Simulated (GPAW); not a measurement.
# ZnS (Wurtzite-2H) (P6_3mc) in GPAW: relaxation of cell and atoms with revPBE+D3(BJ)

Aim: the relaxation of cell and atoms of ZnS (Wurtzite-2H) with revPBE+D3(BJ).

Program: GPAW 26.7.0. These are calculated values, not measurements. Logs are shortened: lines on timing, memory, paths and dates and some standing lists are left out, and cuts for length are marked. The log counts tension as positive stress, the text compression.

### Step 1. The crystal as given

It takes space group P6_3mc (No. 186, hexagonal). The conventional cell has a = 3.811 Å, b = 3.811 Å, c = 6.234 Å, α = 90.00°, β = 90.00°, γ = 120.00°. Zn (site symmetry 3m) has 4 S at 2.31 to 2.40 Å as nearest neighbours. S (site symmetry 3m) is surrounded by 4 Zn at 2.31 to 2.40 Å.

### Step 2. Relaxation of cell and atoms, revPBE+D3(BJ)

Contents of run.py:

```python
from ase.calculators.mixing import SumCalculator
from ase.filters import FrechetCellFilter
from ase.io import read, write
from ase.optimize import BFGS
from dftd3.ase import DFTD3
from gpaw import GPAW, PW

atoms = read('POSCAR')

calc = GPAW(mode=PW(600),
            xc='revPBE',
            kpts={'size': (8, 8, 5), 'gamma': True},
            occupations={'name': 'fermi-dirac', 'width': 0.05},
            nbands=31,
            convergence={'density': 1e-05, 'forces': 0.0001},
            maxiter=150,
            txt='gpaw.txt')
atoms.calc = SumCalculator([calc, DFTD3(method='revpbe', damping='d3bj')])
opt = BFGS(FrechetCellFilter(atoms), trajectory='relax.traj', logfile='-')
done = opt.run(fmax=0.02, steps=100)
calc.write('gs.gpw')
write('result.traj', atoms)
print('Converged:', done)
print('Cell:', atoms.cell.cellpar().round(4))
print('Volume:', round(atoms.get_volume(), 4))
print(atoms.get_scaled_positions().round(5))
```

Contents of POSCAR:

```
ZnS
1.0
    3.8110000000      0.0000000000      0.0000000000
   -1.9055000000      3.3004228138      0.0000000000
    0.0000000000      0.0000000000      6.2340000000
Zn S
2 2
Direct
    0.6666666667      0.3333333333      0.5000000000
    0.3333333333      0.6666666667      0.0000000000
    0.6666666667      0.3333333333      0.8850000000
    0.3333333333      0.6666666667      0.3850000000
```

Potentials or basis: the program's PAW data sets (release 1.2.1) made for this functional, pw.

Command:

```
$ OMP_NUM_THREADS=1 python run.py
```

gpaw.txt:

```text
__  _  _
 | _ |_)|_||  |
 |__||  | ||/\| - 26.7.0

Input parameters:
  mode=PW(ecut=600.0),
  convergence={'density': 1e-05, 'forces': 0.0001},
  kpts=MonkhorstPack(size=(8, 8, 5), gamma=True),
  maxiter=150,
  nbands=31,
  occupations=Occupations(name='fermi-dirac', width=0.05),
  xc=XC(name='revPBE')

Diagonalizing LCAO Hamiltonian
Converting LCAO to pw mode

            S

            Zn
        S

        Zn

Atoms  # Å, Bohr magnetons
|   | symbol |         x |        y |        z |    initial magnetic moments |
|---|--------|-----------|----------|----------|-----------------------------|
| 0 |     Zn |  1.905500 | 1.100141 | 3.117000 | ( 0.0000,  0.0000,  0.0000) |
| 1 |     Zn | -0.000000 | 2.200282 | 0.000000 | ( 0.0000,  0.0000,  0.0000) |
| 2 |      S |  1.905500 | 1.100141 | 5.517090 | ( 0.0000,  0.0000,  0.0000) |
| 3 |      S | -0.000000 | 2.200282 | 2.400090 | ( 0.0000,  0.0000,  0.0000) |

Unit cell  # Å
| periodic |         x |        y |        z |  lengths |     angles |
|----------|-----------|----------|----------|----------|------------|
|      yes |  3.811000 | 0.000000 | 0.000000 | 3.811000 |  90.000000 |
|      yes | -1.905500 | 3.300423 | 0.000000 | 3.811000 |  90.000000 |
|      yes |  0.000000 | 0.000000 | 6.234000 | 6.234000 | 120.000000 |

Number of symmetries: 6
Symmetry operations  # r_c * U_cc + t_c -> r_c
|   | kind |            matrix            |
|---|------|------------------------------|
| 0 |  σ   |  1, 1, 0,  0,-1, 0,  0, 0, 1 |
| 1 |  E   |  1, 0, 0,  0, 1, 0,  0, 0, 1 |
| 2 |  C3  |  0, 1, 0, -1,-1, 0,  0, 0, 1 |
| 3 |  σ   |  0,-1, 0, -1, 0, 0,  0, 0, 1 |
| 4 |  σ   | -1, 0, 0,  1, 1, 0,  0, 0, 1 |
| 5 |  C3  | -1,-1, 0,  1, 0, 0,  0, 0, 1 |

BZ-sampling:
  Number of BZ points: 320
  Number of IBZ points: 40
[... 949 lines left out ...]
        Zn

Atoms  # Å, Bohr magnetons
|   | symbol |         x |        y |        z |    initial magnetic moments |
|---|--------|-----------|----------|----------|-----------------------------|
| 0 |     Zn |  1.900910 | 1.097491 | 3.124842 | ( 0.0000,  0.0000,  0.0000) |
| 1 |     Zn | -0.000000 | 2.194981 | 0.029099 | ( 0.0000,  0.0000,  0.0000) |
| 2 |      S |  1.900910 | 1.097491 | 5.450371 | ( 0.0000,  0.0000,  0.0000) |
| 3 |      S | -0.000000 | 2.194981 | 2.354624 | ( 0.0000,  0.0000,  0.0000) |

Unit cell  # Å
| periodic |         x |        y |        z |  lengths |     angles |
|----------|-----------|----------|----------|----------|------------|
|      yes |  3.801819 | 0.000000 | 0.000000 | 3.801819 |  90.000000 |
|      yes | -1.900910 | 3.292472 | 0.000000 | 3.801819 |  90.000000 |
|      yes |  0.000000 | 0.000000 | 6.191487 | 6.191487 | 120.000000 |

Number of symmetries: 6
Symmetry operations  # r_c * U_cc + t_c -> r_c
|   | kind |            matrix            |
|---|------|------------------------------|
| 0 |  σ   |  1, 1, 0,  0,-1, 0,  0, 0, 1 |
| 1 |  E   |  1, 0, 0,  0, 1, 0,  0, 0, 1 |
| 2 |  C3  |  0, 1, 0, -1,-1, 0,  0, 0, 1 |
| 3 |  σ   |  0,-1, 0, -1, 0, 0,  0, 0, 1 |
| 4 |  σ   | -1, 0, 0,  1, 1, 0,  0, 0, 1 |
| 5 |  C3  | -1,-1, 0,  1, 0, 0,  0, 0, 1 |

BZ-sampling:
  Number of BZ points: 320
  Number of IBZ points: 40
[... 429 lines left out ...]
Gap: 2.427 eV
Transition (v -> c):
  (s=0, k=0, n=17, [0.00, 0.00, 0.00]) -> (s=0, k=0, n=18, [0.00, 0.00, 0.00])
No difference between direct/indirect transitions

Stress tensor  # eV/Ang^3
|         x |         y |         z |
|-----------|-----------|-----------|
| -0.037099 |  0.000000 |  0.000000 |
|  0.000000 | -0.037099 | -0.000000 |
|  0.000000 | -0.000000 | -0.039027 |

Forces  # eV/Ang
|        x |       y |        z |
|----------|---------|----------|
| -0.00000 | 0.00000 |  0.00474 |  # Zn   0
|  0.00000 | 0.00000 |  0.00476 |  # Zn   1
| -0.00000 | 0.00000 | -0.00474 |  # S    2
|  0.00000 | 0.00000 | -0.00473 |  # S    3

Interpolating wave functions to new cell

           S

           Zn
        S

        Zn

Atoms  # Å, Bohr magnetons
|   | symbol |         x |        y |        z |    initial magnetic moments |
|---|--------|-----------|----------|----------|-----------------------------|
| 0 |     Zn |  1.892232 | 1.092480 | 3.128864 | ( 0.0000,  0.0000,  0.0000) |
| 1 |     Zn | -0.000000 | 2.184961 | 0.031878 | ( 0.0000,  0.0000,  0.0000) |
| 2 |      S |  1.892232 | 1.092480 | 5.449790 | ( 0.0000,  0.0000,  0.0000) |
| 3 |      S | -0.000000 | 2.184961 | 2.352800 | ( 0.0000,  0.0000,  0.0000) |
[... 144 lines left out ...]
convergence criteria:
- Maximum integral of absolute [dens]ity change: 1e-05 electrons / valence electron
- Maximum change in the atomic [forces] across last 2 cycles: 0.0001 eV/Ang OR
Maximum error relative to the maximum force is below inf
- Maximum [total energy] change in last 3 cyles: 0.0005 eV / valence electron
- Maximum integral of absolute [eigenst]ate change: 4e-08 eV^2 / valence electron
maximum number of iterations: 150

SCF iterations
|iter     | |      energy | eigst |  dens |force |
|---------|-|-------------|-------|-------|------|
|iter:   1| |  -12.548715 | -3.77 |       |      |
|iter:   2| |  -12.548713 | -5.70 | -3.60 |      |
|iter:   3| |  -12.548701c| -5.46 | -3.63 |      |
|iter:   4| |  -12.548701c| -7.70c| -4.36 |      |
|iter:   5| |  -12.548701c| -8.26c| -4.73 |      |
|iter:   6| |  -12.548701c| -9.31c| -5.40c|      |
|iter:   7| |  -12.548701c| -8.15c| -5.69c|-3.70 |
|iter:   8| |  -12.548701c|-10.00c| -6.35c|-4.37c|

Converged in 8 steps
Energy contributions relative to reference atoms: (reference = -119451.774830)

Energy contributions:
  Kinetic:          26.427288
  Coulomb:         -22.025887
  Zero:              0.108049
  External:          0.000000
  Xc:              -17.058151
  Entropy:          -0.000000
  Spinorbit:         0.000000
  ----------------------------
  Free energy:     -12.548701
  Extrapolated:    -12.548701

dipole moment: (0.000000, 0.000000, -7.392721)  # |e|*Ang

Fermi level: 5.357
Eigenvalues  # (at kpt = [0.000, 0.000, 0.000])
| band index |      eig [eV] | occ [0-2] |
|------------|---------------|-----------|
|          0 |        -9.192 |     2.000 |
|        ... |               |           |
|         10 |        -1.698 |     2.000 |
|         11 |        -1.541 |     2.000 |
|         12 |        -1.289 |     2.000 |
|         13 |         3.218 |     2.000 |
|         14 |         3.218 |     2.000 |
|         15 |         4.073 |     2.000 |
[... 13 lines left out ...]
Gap: 2.426 eV
Transition (v -> c):
  (s=0, k=0, n=17, [0.00, 0.00, 0.00]) -> (s=0, k=0, n=18, [0.00, 0.00, 0.00])
No difference between direct/indirect transitions

Stress tensor  # eV/Ang^3
|         x |         y |         z |
|-----------|-----------|-----------|
| -0.037130 |  0.000000 |  0.000000 |
|  0.000000 | -0.037130 | -0.000000 |
|  0.000000 | -0.000000 | -0.038941 |

Forces  # eV/Ang
|        x |       y |        z |
|----------|---------|----------|
| -0.00000 | 0.00000 |  0.00361 |  # Zn   0
|  0.00000 | 0.00000 |  0.00362 |  # Zn   1
| -0.00000 | 0.00000 | -0.00361 |  # S    2
|  0.00000 | 0.00000 | -0.00359 |  # S    3

Interpolating wave functions to new cell

           S

           Zn
        S

        Zn

Atoms  # Å, Bohr magnetons
|   | symbol |         x |        y |        z |    initial magnetic moments |
|---|--------|-----------|----------|----------|-----------------------------|
| 0 |     Zn |  1.890068 | 1.091232 | 3.146071 | ( 0.0000,  0.0000,  0.0000) |
| 1 |     Zn | -0.000000 | 2.182463 | 0.036430 | ( 0.0000,  0.0000,  0.0000) |
| 2 |      S |  1.890068 | 1.091232 | 5.467642 | ( 0.0000,  0.0000,  0.0000) |
| 3 |      S | -0.000000 | 2.182463 | 2.358000 | ( 0.0000,  0.0000,  0.0000) |
[... 214 lines left out ...]
Stress tensor  # eV/Ang^3
|         x |         y |         z |
|-----------|-----------|-----------|
| -0.036839 |  0.000000 |  0.000000 |
|  0.000000 | -0.036839 | -0.000000 |
|  0.000000 | -0.000000 | -0.036251 |

Forces  # eV/Ang
|        x |        y |        z |
|----------|----------|----------|
|  0.00000 | -0.00000 | -0.01109 |  # Zn   0
| -0.00000 |  0.00000 | -0.01115 |  # Zn   1
|  0.00000 | -0.00000 |  0.01118 |  # S    2
| -0.00000 |  0.00000 |  0.01121 |  # S    3

# Writing to gs.gpw (mode='')
```

Run time: 13 min. Hardware: 1 thread of Arm Neoverse N1, shared host; peak memory 0.43 GiB.

What came out:

```
Free energy                            : -15.0342 eV
Relaxed volume                         : 19.24 Å³/atom
Relaxed cell                           : a = 3.780 Å, b = 3.780 Å, c = 6.219 Å, α = 90.00°, β = 90.00°, γ = 120.00°
Space group after relaxing (to 0.05 Å) : P6_3mc (No. 186)
Energy gained by relaxing              : 7.4 meV/atom
Ionic steps                            : 8
Pressure after relaxing                : 0.0 GPa
Band gap on the k mesh                 : 2.40 eV, direct
Dispersion energy per atom             : -0.620 eV
```

The path:
| step | energy change (eV) | largest force (eV/Å) | pressure (GPa) | volume (Å³) |
| --- | --- | --- | --- | --- |
| 1 | 0.0000 | 0.3444 | -1.18 | 78.41 |
| 2 | -0.0077 | 0.2949 | -1.12 | 78.29 |
| 3 | -0.0258 | 0.0859 | -0.45 | 77.47 |
| 4 | -0.0271 | 0.0047 | -0.56 | 77.57 |
| 5 | -0.0275 | 0.0062 | -0.49 | 77.50 |
| 6 | -0.0290 | 0.0142 | 0.18 | 76.83 |
| 7 | -0.0291 | 0.0130 | 0.18 | 76.83 |
| 8 | -0.0296 | 0.0014 | 0.02 | 76.96 |

Final structure:
```cif
data_structure
_symmetry_space_group_name_H-M 'P 1'
_symmetry_Int_Tables_number 1
_cell_length_a 3.7801
_cell_length_b 3.7801
_cell_length_c 6.2193
_cell_angle_alpha 90.000
_cell_angle_beta 90.000
_cell_angle_gamma 120.000
_cell_volume 76.96
loop_
_atom_site_label
_atom_site_type_symbol
_atom_site_fract_x
_atom_site_fract_y
_atom_site_fract_z
_atom_site_occupancy
Zn1 Zn 0.66667 0.33333 0.50586 1
Zn2 Zn 0.33333 0.66667 0.00586 1
S1 S 0.66667 0.33333 0.87914 1
S2 S 0.33333 0.66667 0.37914 1
```

Levels at points of the mesh, in eV from the valence-band top:
```csv
k point,band 14,band 15,band 16,band 17,band 18,band 19,band 20,band 21,band 22,band 23
"(0.00, 0.00, 0.00)",-0.92,-0.92,-0.10,0.00,0.00,2.40,3.25,6.33,6.33,6.55
"(0.50, 0.50, 0.00)",-4.17,-3.36,-2.29,-1.74,-0.91,3.75,4.36,5.15,6.90,7.51
```

Caveat: the real-space grid changes only in steps as the cell moves. A hybrid or GW would open this gap; revPBE tends to underestimate it.
